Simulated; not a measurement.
**Equilibrium volume of Rb by functional**

```yaml
crystal:
  lattice:
    - [-2.37899, 2.37899, 8.48867]
    - [2.37899, -2.37899, 8.48867]
    - [2.37899, 2.37899, -8.48867]
  atoms:
    - { symbol: Rb, position: [0.25000, 0.75000, 0.50000] }
    - { symbol: Rb, position: [0.50000, 0.50000, 0.00000] }
```

Structure from Materials Project entry mp-639736 (possibly hypothetical), not relaxed further.

All-electron LAPW, scalar-relativistic.

The runs use a Γ-centred 12×12×12 k mesh, Fermi–Dirac smearing of 0.03 eV, basis error target 0.5 meV/atom, no spin polarisation.

With r²SCAN, a Birch–Murnaghan fit over five volumes gives V0 = 97.87 Å³/atom, B0 = 2.3 GPa and B0′ = 3.65. At the listed cell (96.08 Å³/atom) the functionals give these pressures:

```csv
functional,P (GPa)
r²SCAN,0.04
LDA,-0.37
PBEsol,-0.13
PBE,0.00
```

Taking the stiffness at this cell, B = B0 + B0′P = 2.4 GPa, to hold for all functionals, estimate each one's zero-pressure volume for this shape.

Murnaghan's form from the cell, V0 = V (1 − B0′P/B)^(−1/B0′), gives PBEsol 91.41, PBE 95.90 Å³/atom, against 97.87 for r²SCAN; in length, PBEsol -2.3 %, PBE -0.7 % from r²SCAN. Each functional's own stiffness differs, by 20 to 30 % at times, and the shifts of volume are uncertain by as much. LDA lies too far from zero pressure for this estimate.

Cost: 8 timed runs behind this (inputs of 2 atoms) took 14 to 27 s of wall time each (median 22 s), on one thread (processor not recorded). Launch command of the longest: `dft run input.yaml --threads 1 --pin off --max-ram 2048MiB --backend cpu --events-out ev --progress --plain --runs-dir out`. The program was a development build.
